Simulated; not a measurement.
## Cu₂Se: elastic constants from stress and strain

```yaml
crystal:
  lattice:
    - [0.00000, 2.92000, 2.92000]
    - [2.92000, 0.00000, 2.92000]
    - [2.92000, 2.92000, 0.00000]
  atoms:
    - { symbol: Cu, position: [0.75000, 0.75000, 0.75000] }
    - { symbol: Cu, position: [0.50000, 0.50000, 0.50000] }
    - { symbol: Se, position: [0.00000, 0.00000, 0.00000] }
```

Atoms are numbered in the order listed.

The cell comes from COD entry 9008064, which wasn't checked; take it as a given geometry. It is an old determination, and later ones may differ.

Method: DFT, LDA, all-electron LAPW, scalar-relativistic.

Settings: a Γ-centred 12×12×12 k mesh, Fermi–Dirac smearing of 0.05 eV, basis error target 0.5 meV/atom, no spin polarisation.

The unstrained cell is at -10.07 GPa. Large strains and very small stresses are left out. Each strain is applied once, with fractional coordinates held (clamped ions), and σ below is the change of stress, positive in tension. One finite strain gives stress–strain coefficients at this pressure with an error of the order of the strain times third-order constants, a few per cent for each per cent of strain. In a metal the k mesh adds noise of tens of per cent to soft shears.

Task: Estimate the stiffness probed by this change, and the stress that it gives: equal xy, yz and zx engineering shear strains of -1 %.

Result: σxy = -0.38 GPa and γxy = 2εxy = -0.0100, so C44 (clamped ions) = σxy/γxy = 38 GPa.

Task: With equal xy, yz and zx engineering shear strains of +1 %, the run gives σxy = 0.35 GPa and γxy = 2εxy = 0.0100. Which stiffness follows?

Result: C44 (clamped ions) = σxy/γxy = 35 GPa.

Task: The two estimates of C44 (clamped ions) differ. Why, and which value is best?

Result: Finite strains add third-order terms, and in a metal the k mesh adds noise; two strains on one mesh can't tell these apart, so neither value is shown to be the better.

Timing: 3 timed runs behind this (inputs of 3 atoms) needed 1.8 to 2.2 min of wall time each, on one thread of Arm Neoverse V2 or Intel Xeon 6975P-C (Granite Rapids). Launch command: `dft run input.yaml --threads 1 --pin off --max-ram 4096MiB --backend cpu --events-out ev --progress --plain --runs-dir out`. The hosts were shared, so the times are rough. The program was a development build.
